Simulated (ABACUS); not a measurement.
HoCd:

```
Ho Cd
1.0
     3.70492    0.00000    0.00000
     0.00000    3.70492    0.00000
     0.00000    0.00000    3.70492
Ho Cd
1 1
Cartesian
  1.8525 1.8525 1.8525
  0.0000 0.0000 0.0000
```

The cell comes from a database or a generator and needn't be the stable form of this composition.

```yaml
Program: ABACUS 3.10.1
Task: single point
Functional: PBE
Potentials_or_basis: PseudoDojo NC SR 0.4.1 PBE standard, lanthanides 3+ (f in core)
Cutoff: 1401 eV
Density_cutoff: 5606 eV
Basis: plane waves
k_mesh: 7 × 7 × 7
Occupations: fermi-dirac, width 0.05 eV
Spin: collinear spin, ferromagnetic start
Starting_moments: "[1.0, 1.0] μB"
```

On this cell: largest force zero by symmetry; net moment 0.00 μB per cell; band gap on the k mesh none (metal or under the smearing width).

The same run follows on a disturbed copy (atoms moved at random, drawn with an rms of 0.05 Å):

```
Ho Cd
1.0
     3.70492    0.00000    0.00000
     0.00000    3.70492    0.00000
     0.00000    0.00000    3.70492
Ho Cd
1 1
Direct
  0.51174 0.49166 0.49551
  0.98980 0.00204 0.00526
```

What does the disturbed cell give?

The energy (extrapolated to zero smearing) moves by +7.6 meV/atom; largest force 0.313 eV/Å; net moment 0.00 μB per cell; band gap on the k mesh none (metal or under the smearing width).

Forces in eV/Å, atoms in the order of the input:
```
Ho  -0.261  0.125  0.118
Cd   0.261 -0.125 -0.118
```

Caveats: the magnetic or orbital state may not be the lowest; all typed moments are zero, and the program then starts from 1 μB on every atom; spin-orbit coupling is left out, which moves the levels of the heavy elements; the 4f electrons are frozen in the core as for a trivalent ion, so they carry no moment and show no levels.

Run times: of two timed runs behind this (PBE single point; inputs of 2 atoms), the shorter took 17 s of wall time and the longer 2 min, on 4 MPI ranks of Intel Xeon 6975P-C (Granite Rapids). Launch command: `OMP_NUM_THREADS=1 mpirun -np 4 abacus > log`. The hosts were shared with other jobs.
